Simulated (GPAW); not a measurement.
The system is BaFeO3.

```
Ba Fe O
1.0
     4.02000    0.00000    0.00000
     0.00000    4.02000    0.00000
     0.00000    0.00000    4.02000
Ba Fe O
1 1 3
Direct
  0.00000 0.00000 0.00000
  0.50000 0.50000 0.50000
  0.50000 0.00000 0.50000
  0.00000 0.50000 0.50000
  0.50000 0.50000 0.00000
```

Base run:

| Item | Value |
| --- | --- |
| Program | GPAW 26.7.0 |
| Functional | PBEsol |
| Potentials or basis | PAW data sets generated in the run's folder for this functional |
| Cutoff | 800 eV |
| Basis | pw |
| k mesh | 6 × 6 × 6 |
| Occupations | fermi-dirac, width 0.05 eV |
| Spin | collinear spin, ferromagnetic start |
| Starting moments | [0.0, 3.0, 0.0, 0.0, 0.0] μB |
| Hubbard terms | Fe d U = 1 eV |

Its results: pressure -9.0 GPa; net moment 4.05 μB per cell; site moments Ba +0.01; Fe +3.40; O +0.11 μB.

After a change of settings the same cell gave: pressure -5.4 GPa; net moment 4.23 μB per cell; site moments Ba +0.00; Fe +3.90; O +0.05 μB. Which change was it?
A. hubbard terms from Fe d U = 1 eV to Fe d U = 2 eV
B. hubbard terms from Fe d U = 1 eV to Fe d U = 4 eV
C. hubbard terms from Fe d U = 1 eV to none

B.

Caveats: a cell with one magnetic atom can't hold antiferromagnetic order, which such compounds often take.

Wall times with 5 atoms in the input: PBEsol+U band structure (6 runs), 3.9 to 4.2 min each; PBEsol band structure, 4 min. They ran on one thread of Arm Neoverse V2. The times give a sense of scale, and aren't a controlled comparison. The hosts were shared with other jobs.
